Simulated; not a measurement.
# Property card for KCdF₃

Method: DFT PBE, scalar-relativistic, plane waves, PAW.

Cutoff 420 eV; k points 6×6×6 on the computed 5-atom cell (Γ-centred); Gaussian smearing, width 0.02 eV; no spin polarisation.

The structure is relaxed at this level of theory with its symmetry kept. Whether it is the stable form of this composition wasn't checked.

```xyz
5
Lattice="4.4591 0.0000 0.0000 0.0000 4.4591 0.0000 0.0000 0.0000 4.4591" Properties=species:S:1:pos:R:3 pbc="T T T"
K     0.0000    0.0000    0.0000
Cd    2.2296    2.2296    2.2296
F     0.0000    2.2296    2.2296
F     2.2296    0.0000    2.2296
F     2.2296    2.2296    0.0000
```

- Space group: Pm-3m (No. 221)
- Volume per atom: 17.73 Å³
- Formation energy from the elements' standard states (uncorrected): -2.421 eV/atom
- Kohn–Sham band gap: 3.09 eV, indirect from R to Γ
- Löwdin character of the top 1 eV of the valence band: F 2p 76 %, Cd 4d 22 %
- Löwdin character of the lowest 1 eV of the conduction band: Cd 5s 45 %, K 4s 33 %, F 2s 13 %, F 2p 7 %
- Electron masses at the edge by Cartesian direction of the standard setting (m_e; degenerate bands sorted by energy; no spin-orbit coupling): x: 0.45; y: 0.45; z: 0.45
- Hole masses at the edge by Cartesian direction of the standard setting (m_e; degenerate bands sorted by energy; no spin-orbit coupling): x: over 30, 0.49; y: over 30, 0.49; z: over 30, 0.49
- Bulk modulus: 55 GPa
- Its pressure derivative: 4.8
- Electronic dielectric constant xx, yy, zz of the standard setting (independent particles): 2.4, 2.4, 2.4
- Bader charges (e): K (1 in the cell) 0.91, Cd (1 in the cell) 1.44, F (3 in the cell) -0.78

Symmetry holds off the tilts and polar distortions that many cubic perovskites undergo.

Cost: 14 of the runs behind this needed 1.6 to 31 s of wall time each (median 2.4 s), on one thread of Intel Xeon Platinum 8488C (Sapphire Rapids), where recorded. For example: PBE single point (8 runs), 1.6 to 31 s each; PBE cell relaxation, 12 s. Launch command of the longest: `dft run input.yaml --threads 1 --pin off --max-ram 2560MiB --backend cpu --events-out ev --progress --plain --runs-dir out`. The times give a sense of scale, and aren't a controlled comparison. Some hosts were shared with other jobs. The program was a development build.
